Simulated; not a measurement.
SrNi2As2:

```
CELL_PARAMETERS angstrom
-2.03663 2.03663 5.49560
2.03663 -2.03663 5.49560
2.03663 2.03663 -5.49560
ATOMIC_POSITIONS crystal
Sr 0.00000 0.00000 0.00000
As 0.35473 0.35473 0.00000
As 0.64527 0.64527 0.00000
Ni 0.25000 0.75000 0.50000
Ni 0.75000 0.25000 0.50000
```

The cell is a database's computed one.

Base run:

| Property | Result |
| --- | --- |
| Program | unnamed code |
| Functional | PBE |
| Potentials or basis | built-in PAW |
| Cutoff | 420 eV (not typed: the program's choice for these potentials) |
| k mesh | 8 × 8 × 8 |
| Occupations | fermi-dirac, width 0.05 eV |
| Spin | collinear spin, ferromagnetic start |
| Starting moments | [0.0, 0.0, 0.0, 0.25, 0.25] μB |
| Fixed moment | 0.5 μB |

Its results: pressure 2.5 GPa; site moments Sr +0.02; As +0.03; Ni +0.15 μB; largest force 0.387 eV/Å.

Question: After a change of settings the same cell gave: pressure 3.6 GPa; site moments Sr +0.09; As +0.12; Ni +0.58 μB; largest force 0.666 eV/Å. Which change was it?
A. fixed moment from 0.5 μB to 2 μB; moments at the start from [0.0, 0.0, 0.0, 0.25, 0.25] to [0.0, 0.0, 0.0, 1.0, 1.0]
B. fixed moment from 0.5 μB to 3 μB; moments at the start from [0.0, 0.0, 0.0, 0.25, 0.25] to [0.0, 0.0, 0.0, 1.5, 1.5]
C. fixed moment from 0.5 μB to 4 μB; moments at the start from [0.0, 0.0, 0.0, 0.25, 0.25] to [0.0, 0.0, 0.0, 2.0, 2.0]
D. fixed moment from 0.5 μB to 1 μB; moments at the start from [0.0, 0.0, 0.0, 0.25, 0.25] to [0.0, 0.0, 0.0, 0.5, 0.5]

Answer: A.

Caveats: the total moment is fixed, so each spin has its own Fermi level; the thresholds are loose for stress.

Time and hardware: 7 timed runs behind this (PBE single point; inputs of 5 atoms) took 31 to 55 s of wall time each (median 47 s), on 2 threads of Arm Neoverse N1. Launch command: `dft run input.yaml --threads 2 --pin off --max-ram 5632MiB --backend cpu --events-out ev --progress --plain --runs-dir out`. The hosts were shared, and the program was a development build.
